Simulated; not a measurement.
**ZnGa2S4: computed properties**

Level of theory: DFT r2SCAN, scalar-relativistic, plane waves, PAW.

Plane waves to 500 eV, a k mesh through Γ of 8×8×8 on the computed 7-atom cell and Gaussian smearing (0.02 eV); no spin polarisation.

The structure is relaxed at this level of theory with its symmetry kept. Whether it is the stable form of this composition wasn't checked.

```
CELL_PARAMETERS angstrom
-2.59577 2.59577 5.39917
2.59577 -2.59577 5.39917
2.59577 2.59577 -5.39917
ATOMIC_POSITIONS crystal
Zn 0.50000 0.50000 0.00000
Ga 0.75000 0.25000 0.50000
Ga 0.25000 0.75000 0.50000
S 0.11616 0.11616 0.47829
S 0.36213 0.88384 0.00000
S 0.63787 0.63787 0.52171
S 0.88384 0.36213 0.00000
```

```json
{
  "Space group": "I-42m (No. 121)",
  "Volume per atom": "140.3 bohr³",
  "Formation energy from the elements' standard states (uncorrected)": "-0.883 eV/atom",
  "Generalised Kohn–Sham band gap": "2.49 eV, direct at Γ",
  "Löwdin character of the top 1 eV of the valence band": "S 3p 92 %",
  "Löwdin character of the lowest 1 eV of the conduction band": "Ga 4s 36 %, S 3p 26 %, Ga 4p 14 %, S 3s 13 %, unprojected 9 %",
  "Electron masses at the edge by Cartesian direction of the standard setting (m_e; degenerate bands sorted by energy; no spin-orbit coupling)": "x: 0.22; y: 0.22; z: 0.26",
  "Hole masses at the edge by Cartesian direction of the standard setting (m_e; degenerate bands sorted by energy; no spin-orbit coupling)": "x: 0.84, 0.27; y: 0.84, 0.27; z: 0.87, 0.87",
  "Bulk modulus": "53 GPa",
  "Its pressure derivative": "4.2",
  "Bader charges (e)": "Zn (1 in the cell) 0.95, Ga (2 in the cell) 1.32, S (4 in the cell) -0.90"
}
```

Cost: 8 runs of about 24 core-minutes in all, on AMD EPYC 7R43 (Zen 3) (shared hosts).